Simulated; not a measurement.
Runs of the program on MgSi. It takes space group C2/m (No. 12, monoclinic). The conventional cell has a = 10.661 Å, b = 2.966 Å, c = 4.776 Å, α = 90.00°, β = 110.25°, γ = 90.00°. Around Si (site symmetry m) lie 2 Si at 2.58 Å and 5 Mg at 2.82 to 2.92 Å. Around Mg (site symmetry m) lie 7 Si at 2.82 to 2.99 Å and 3 Mg at 2.97 to 3.07 Å. The cell comes from a database or a generator and needn't be the stable form of this composition.

```csv
task,level,cell,k mesh,cutoff (eV),points for each segment of the path,mesh quality,gap on the mesh (eV),pressure (GPa),V0 of scaled cells (Å³/atom),relaxed volume (Å³/atom),B0 (GPa),largest force (eV/Å)
phonons,PBEsol,as given,8 × 8 × 6,420,-,not flagged,none,-,-,-,-,-
equation of state,LDA,as given,9 × 9 × 6,420,-,not flagged,-,-,16.99,-,71,-
single point,PBE0,as given,6 × 6 × 4,420,-,coarse,none,-,-,-,-,(b)
band structure,HSE06,as given,6 × 6 × 4,420,4,coarse,none,-,-,-,-,(c)
band structure,LDA,as given,9 × 9 × 6,420,14,not flagged,none,-2.7,-,-,-,(a)
relaxation of cell and atoms,HSE06,relaxed,6 × 6 × 4,420,-,coarse,none,-,-,18.04,-,-
relaxation of cell and atoms,PBE0,relaxed,6 × 6 × 4,420,-,coarse,none,-,-,17.99,-,0.01
band structure,PBEsol,as given,9 × 9 × 6,420,14,not flagged,none,-1.0,-,-,-,0.18
equation of state,PBEsol,as given,9 × 9 × 6,420,-,not flagged,-,-,17.45,-,68,-
band structure,r2SCAN,as given,9 × 9 × 6,500,14,not flagged,none,-0.7,-,-,-,0.22
equation of state,r2SCAN,as given,9 × 9 × 6,500,-,not flagged,-,-,17.51,-,69,-
density of states,PBEsol,as given,8 × 8 × 6,420,-,not flagged,none,(d),-,-,-,0.05
```

Alike in all rows: potentials or basis built-in PAW; no spin polarisation; smearing fermi-dirac 0.05 eV.

Task: Fill in the values left out.

Result: (a) 0.20; (b) 0.35; (c) 0.34; (d) -1.2.

Caveats: some runs use coarse meshes; the PAW data sets come from PBE, with cores solved anew for the run's functional, which leaves a small shift of forces and pressure; the cell was scaled at fixed shape and fractional positions, which overstates the stiffness of a crystal with free parameters, most of all of layers and chains (some runs); the plane-wave basis is chosen anew once the cell has moved, so the energies of steps on either side of that aren't comparable (some runs); the density of states is complete only up to the lowest level of the last band computed (some runs).

A k mesh can miss the band edges.

A gap of «none» marks a metal or a gap under the smearing width.

Not every run made on this cell is shown here.

Run times: 12 timed runs behind this took 7.8 s to 3.5 min of wall time each (median 36 s), on 1 to 2 threads of various AMD EPYC, Arm Neoverse and Intel Xeon processors, plus one NVIDIA H100 GPU for 4 of the runs. Among them: LDA band structure, 7.8 s on 2 threads; r2SCAN band structure, 15 s on 2 threads; PBE0 single point, 32 s on one NVIDIA H100 GPU, with 2 threads; PBEsol equation of state, 43 s on one thread; r2SCAN equation of state, 71 s on 2 threads; PBE0 cell relaxation, 3.5 min on one NVIDIA H100 GPU, with 2 threads. Each time covers all that its run computed. The hosts were shared, so the times are rough. The program was a development build.
